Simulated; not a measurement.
## Relaxing MoPt

The calculation used DFT PBE, scalar-relativistic, plane waves, PAW. Cutoff 420 eV, Γ-centred k mesh, Gaussian smearing, no spin polarisation in the final step.

The start is a database structure of MoPt, space group Pmma (No. 51).

```
Mo Pt
1.0
     4.47661    0.00000    0.00000
     0.00000    2.73373    0.00000
     0.00000    0.00000    4.95840
Mo Pt
2 2
Direct
  0.25000 0.00000 0.16175
  0.75000 0.00000 0.83825
  0.25000 0.50000 0.66273
  0.75000 0.50000 0.33727
```

Steps on the 10×16×10 mesh (4 atoms). 4 of 5 steps are shown, and the free energy counts from the last. Trial steps that were taken back and renewals of the plane-wave basis can be among the rows.

```json
{"step": "1", "ΔF (meV/atom)": "2.9", "V (Å³/atom)": "15.17", "P (GPa)": "3.80", "largest force component (eV/Å)": "0.109"}
{"step": "2", "ΔF (meV/atom)": "10.5", "V (Å³/atom)": "15.80", "P (GPa)": "-6.96", "largest force component (eV/Å)": "0.124"}
{"step": "3", "ΔF (meV/atom)": "0.1", "V (Å³/atom)": "15.39", "P (GPa)": "-0.20", "largest force component (eV/Å)": "0.007"}
{"step": "5", "ΔF (meV/atom)": "0.0", "V (Å³/atom)": "15.38", "P (GPa)": "-0.01", "largest force component (eV/Å)": "0.001"}
```

A final relaxation ran on a 10×16×10 mesh. The relaxed crystal, Pmma (No. 51):

Space group Pmma (No. 51). a = 4.501 Å, b = 2.750 Å, c = 4.969 Å, α = 90.00°, β = 90.00°, γ = 90.00°
| atom | site | symmetry | x | y | z |
| --- | --- | --- | --- | --- | --- |
| Mo | 2e | mm2 | 0.2500 | 0.0000 | 0.1631 |
| Pt | 2f | mm2 | 0.2500 | 0.5000 | 0.6646 |

- Volume per atom: 15.38 Å³
- Density: 15.72 g/cm³
- Energy over the elements: -0.33 eV/atom
- Gap on the 10×16×10 mesh: 0 eV (a metal)

The zero of energy is the elements' standard structures at the same level; no fitted shifts are applied.

The final run used a 10×16×10 mesh on its 4-atom cell and 0.10 eV smearing. The k mesh leaves about 4 meV/atom of noise in metals. Spin–orbit coupling is left out.

Symmetry constrained the relaxation, so the result can be a saddle point.

Cost: 2 runs of about 4.3 core-minutes in all, on Intel Xeon Platinum 8259CL (Skylake/Cascade Lake) (shared hosts).